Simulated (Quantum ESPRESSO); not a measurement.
# BiO in Quantum ESPRESSO: convergence with smearing width

BiO:

```
CELL_PARAMETERS angstrom
1.99990 1.15464 3.12233
-1.99990 1.15464 3.12233
0.00000 -2.30928 3.12233
ATOMIC_POSITIONS crystal
Bi 0.00727 0.00727 0.00727
O 0.26773 0.26773 0.26773
```

The cell comes from a database or a generator and needn't be the stable form of this composition.

```yaml
Program: Quantum ESPRESSO 7.5
Task: single point
Functional: PBE
Potentials_or_basis: unnamed-code NC SR PBE
Cutoff: 1238 eV
Density_cutoff: 4952 eV
k_mesh: 8 × 8 × 8
Occupations: methfessel-paxton, width 0.5 eV
Spin: no spin polarisation
```

These are the settings of the first run; the series varies smearing width, with any setting tied to it.

Hardware: 1 thread of Arm Neoverse V2 (shared host).

**Question.** The values tried are 0.5 eV, 0.3 eV, 0.2 eV, 0.136 eV, 0.1 eV, 0.05 eV, 0.025 eV, 0.01 eV, loosest first. From which on does the largest force stay within 0.005 eV/Å of the tightest run that finished?

**Answer.** From 0.3 eV on.

```csv
smearing width,"energy less the tightest run, at zero smearing (meV/atom)",pressure (GPa),largest force (eV/Å),SCF cycles,CPU time (s),peak memory (GiB)
0.5 eV,2.24,0.38,0.006,21,160,0.15
0.3 eV,1.88,0.39,0.012,23,170,0.15
0.2 eV,1.09,0.41,0.015,21,160,0.15
0.136 eV,0.42,0.41,0.015,24,180,0.15
0.1 eV,0.13,0.41,0.014,18,140,0.15
0.05 eV,-11.91,0.30,0.016,23,180,0.15
0.025 eV,-0.01,0.43,0.013,20,150,0.15
0.01 eV,0.00,0.43,0.015,21,170,0.15
```

Against the tightest run, the energy stays within 1 meV/atom from 0.025 eV on; the pressure stays within 0.1 GPa from 0.025 eV on. Narrower smearing needs a denser k mesh, so at a fixed mesh the narrowest width isn't the most accurate. The tightest run that finished is the yardstick and may itself not be fully converged.

Caveat, for the tightest run too: an odd number of electrons without spin polarisation forces a metal; a magnetic or distorted state may lie lower.
